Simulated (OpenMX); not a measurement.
# AlP under changes of volume

One of the cells (20.246 Å³/atom); the others are scaled copies at fixed shape and fractional positions:

```
P Al
1.0
     0.00000    2.72550    2.72550
     2.72550    0.00000    2.72550
     2.72550    2.72550    0.00000
P Al
1 1
Direct
  0.75000 0.75000 0.75000
  0.00000 0.00000 0.00000
```

- Program: OpenMX 3.8.5
- Functional: PBE
- Potentials or basis: OpenMX 2013 PBE set, P7.0-s3p2d2f1, Al7.0-s3p2d2, fixed grid of 32 × 32 × 32 points
- k mesh: 9 × 9 × 9
- Occupations: fermi-dirac, width 0.05 eV
- Spin: no spin polarisation

```csv
volume (Å³/atom),energy over the lowest point (meV/atom),gap on the mesh (eV)
19.031,50.74,1.57
19.436,30.08,1.62
19.841,15.18,1.66
20.246,?,?
20.651,0.57,1.74
21.056,0.00,1.77
21.461,3.37,1.80
```

Q: What does the run at 20.246 Å³/atom give?

A: Energy over the lowest point 5.50 meV/atom; gap on the mesh 1.70 eV.

Worked out: A Birch-Murnaghan fit of order 3 (a polynomial in V^(-2/3)) to the other rows has its minimum at 20.91 Å³/atom with B0 = V·E''(V) = 83 GPa and B' = 3.8. It gives 5.49 meV/atom at 20.246 Å³/atom, against the run's 5.50. A straight line through the other rows of the gap, of slope 1.91 eV per unit of ln V, gives 1.70 eV, against the run's 1.70.

Energies are extrapolated to zero smearing.

Caveats: an odd mesh through Γ misses points on the zone boundary, where band edges often lie; the basis of atomic orbitals isn't converged, which shifts pressures, moduli and gaps.

Time and hardware: 7 timed runs behind this (PBE single point; inputs of 2 atoms) needed 2.5 to 2.8 min of wall time each (median 2.7 min), on one thread of AMD EPYC 7571. Launch command: `openmx AlP.dat -nt 1 > AlP.std`. The hosts were shared, so the times are rough.
